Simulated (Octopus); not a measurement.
# Ga (I4/mmm) in Octopus: equation of state, part 2 of 2

Octopus 16.4.

## (6) Equation of state, PBE, 18.43 Å³/atom (volume scaled by 1.04)

Contents of inp:

```
CalculationMode = gs
UnitsOutput = eV_Angstrom
PeriodicDimensions = 3
ExperimentalFeatures = yes
PseudopotentialSet = pseudodojo_pbe
%LatticeParameters
 1*angstrom | 1*angstrom | 1*angstrom
%
%LatticeVectors
 -1.4026165814 | 1.4026165814 | 2.3416381643
 1.4026165814 | -1.4026165814 | 2.3416381643
 1.4026165814 | 1.4026165814 | -2.3416381643
%
%ReducedCoordinates
 "Ga" | 0 | 0 | 0
%
%Spacing
 0.13342894*angstrom | 0.13342894*angstrom | 0.13342894*angstrom
%
DerivativesOrder = 8
%KPointsGrid
 13 | 13 | 13
%
KPointsUseSymmetries = yes
XCFunctional = gga_x_pbe + gga_c_pbe
SmearingFunction = fermi_dirac
Smearing = 0.05*eV
ExtraStates = 5
Eigensolver = chebyshev_filter
ConvRelDens = 3e-7
MaximumIter = 120
```

Potentials or basis: pseudodojo_pbe (PseudoDojo 0.5, PBE).

On the command line:

```
$ OMP_NUM_THREADS=1 octopus > out.log
```

out.log:

```text
Running octopus

[... 17 lines left out ...]

****************************** Species *******************************
  Species 'Ga'
    type             : pseudopotential
    file             : 'Ga.upf'
    file format      : UPF2
    valence charge   : 13.0
    atomic number    :  31
    form on file     : kleinman-bylander
    lmax             : 2
    llocal           : -1
    projectors per l : 2
    total projectors : 6
    application form : kleinman-bylander
    orbitals         :  9
    bound orbitals   :  9

**********************************************************************

***************************** Symmetries *****************************
Space group No.  139
International: I4/mmm
Schoenflies: D4h^17
Info: The system has    16 symmorphic symmetries that can be used.
  Index                Rotation matrix                      Fractional translations
    1 :     1   0   0     0   1   0     0   0   1      0.000000    0.000000    0.000000
    2 :    -1   0   0     0  -1   0     0   0  -1      0.000000    0.000000    0.000000
    3 :     0   0  -1     1   1   1     0  -1   0      0.000000    0.000000    0.000000
    4 :     0   0   1    -1  -1  -1     0   1   0      0.000000    0.000000    0.000000
    5 :     0   1   0     1   0   0    -1  -1  -1      0.000000    0.000000    0.000000
    6 :     0  -1   0    -1   0   0     1   1   1      0.000000    0.000000    0.000000
[... 8 lines left out ...]
   15 :    -1   0   0     0  -1   0     1   1   1      0.000000    0.000000    0.000000
   16 :     1   0   0     0   1   0    -1  -1  -1      0.000000    0.000000    0.000000
[... 413 lines left out ...]
%%--------------------------------------------------------------------
%%--------------------------------------------------------------------
%%--------------------------------------------------------------------
%%--------------------------------------------------------------------
%%--------------------------------------------------------------------
%%--------------------------------------------------------------------
%%--------------------------------------------------------------------
%%------------%----%%%%%%%%%%%%%%%%%-%%%%%%%%-%%%%%-%-----------------
                     ^

Fermi energy =     4.472490 eV

**********************************************************************

** Warning:
**   Symmetrization discrepancy ratio (scalar) =  1.40518E-02

*********************** SCF CYCLE ITER #    2 ************************
 etot  = -2.07462006E+03 abs_ev   =  3.40E+00 rel_ev   =  3.31E-02
 ediff =        1.85E-01 abs_dens =  4.39E-02 rel_dens =  3.37E-03
Matrix vector products: 4900
Converged eigenvectors: 0
[... 127 lines left out ...]
*********************** SCF CYCLE ITER #   13 ************************
 etot  = -2.08087626E+03 abs_ev   =  9.32E-05 rel_ev   =  8.70E-07
 ediff =        6.31E-06 abs_dens =  1.30E-06 rel_dens =  1.00E-07
Matrix vector products: 4900
Converged eigenvectors: 0

#  State  KPoint  Eigenvalue [eV]  Occupation    Error
      1     196      -10.935985    2.000000   ( 1.7E-07)
      1     195      -10.924454    2.000000   ( 1.4E-07)
      1     188      -10.924355    2.000000   ( 1.2E-07)
      1     192      -10.918643    2.000000   ( 8.2E-08)
      1     194      -10.908574    2.000000   ( 6.9E-08)
      1     165      -10.903754    2.000000   ( 8.6E-08)
      1     176      -10.902534    2.000000   ( 8.2E-08)
      1     182      -10.897722    2.000000   ( 8.3E-08)
[... 23 lines left out ...]
     12     193       30.450034    0.000000   ( 5.6E-02)
     12     182       30.676954    0.000000   ( 3.8E-02)
     12     191       31.818745    0.000000   ( 4.8E-02)
     12     194       32.049764    0.000000   ( 8.0E-02)
     12     192       33.210188    0.000000   ( 6.2E-02)
     12     188       33.306662    0.000000   ( 1.9E-02)
     12     195       35.038399    0.000000   ( 7.3E-02)
     12     196       36.745398    0.000000   ( 5.5E-02)

Density of states:

%---------------------------------------------------------------------
%---------------------------------------------------------------------
%---------------------------------------------------------------------
%%--------------------------------------------------------------------
%%--------------------------------------------------------------------
%%--------------------------------------------------------------------
%%--------------------------------------------------------------------
%%--------------------------------------------------------------------
%%--------------------------------------------------------------------
%%----------------------%-%%%%-%-%%%%%%%%%%%%%-%%%--------------------
                      ^

Fermi energy =     4.170644 eV

**********************************************************************

Info: SCF converged in   13 iterations

** Warning:
**   Some of the states are not fully converged!

Info: Number of matrix-vector products:      63700
Info: Finished writing information to 'restart/gs'.

Octopus emitted 16 warnings.
```

static/info:

```text
**

********************** Brillouin zone sampling ***********************
Dimensions of the k-point grid      = 13 13 13
Total number of k-points            = 2197
Number of symmetry-reduced k-points = 196

List of k-points:
[... 2793 lines left out ...]
      rel_energy =  8.24597894E-08 ( 0.00000000E+00)
      abs_dens =  1.30438729E-06 ( 0.00000000E+00)
      rel_dens =  1.00337484E-07 ( 3.00000000E-07)
      abs_evsum =  9.32446521E-05 ( 0.00000000E+00) [eV]
      rel_evsum =  8.70144782E-07 ( 0.00000000E+00)

Forces on the ions [eV/A]
 Ion                        x              y              z
   1        Ga   0.00000000E+00   0.00000000E+00   0.00000000E+00
 ----------------------------------------------------------
 Max abs force   0.00000000E+00   0.00000000E+00   0.00000000E+00
   Total force   0.00000000E+00   0.00000000E+00   0.00000000E+00
```

Wall time 10 min (1 thread of Arm Neoverse V1, shared host); peak memory 2 GiB.

Results:

* Free energy: -2080.8796 eV
* Band gap on the k mesh: none (metal or under the smearing width)

## (7) Equation of state, PBE, 16.66 Å³/atom (volume scaled by 0.94)

inp, as its differences from that of step 6:

```diff
@@ -9,5 +9,5 @@
 %LatticeVectors
- -1.4026165814 | 1.4026165814 | 2.3416381643
- 1.4026165814 | -1.4026165814 | 2.3416381643
- 1.4026165814 | 1.4026165814 | -2.3416381643
+ -1.3561377546 | 1.3561377546 | 2.2640427644
+ 1.3561377546 | -1.3561377546 | 2.2640427644
+ 1.3561377546 | 1.3561377546 | -2.2640427644
 %
@@ -17,3 +17,3 @@
 %Spacing
- 0.13342894*angstrom | 0.13342894*angstrom | 0.13342894*angstrom
+ 0.12900747*angstrom | 0.12900747*angstrom | 0.12900747*angstrom
 %
@@ -31 +31,6 @@
 MaximumIter = 120
+%Output
+ density | cube
+ elf | cube
+ potential | cube
+%
```

On the command line:

```
$ OMP_NUM_THREADS=1 octopus > out.log
```

It took 11 min on 1 thread of Arm Neoverse V1, shared host; peak memory 2 GiB.

It converged, with:

```yaml
Free_energy: -2080.8563 eV
Band_gap_on_the_k_mesh: none (metal or under the smearing width)
```

## (8) Equation of state, PBE

No new run: the results of the series are fitted here.

Results:

- Equilibrium volume: 18.90 Å³/atom (rough: see the caveat)
- Bulk modulus at fixed shape and positions: 8.2 GPa (rough)

Energy against volume, from the lowest point:
```csv
volume (Å³/atom),energy (meV/atom)
16.655,23.30
17.010,14.37
17.364,7.62
17.718,3.47
18.073,1.65
18.427,0.00
```

Caveat: the minimum lies near or beyond the end of the volumes run; the fit is doubtful: noisy points or a state that changes with volume; the number of grid points is fixed, so the spacing changes with the cell, which shifts volumes and moduli; the cell was scaled at fixed shape and fractional positions, which overstates the stiffness of a crystal with free parameters, most of all of layers and chains.
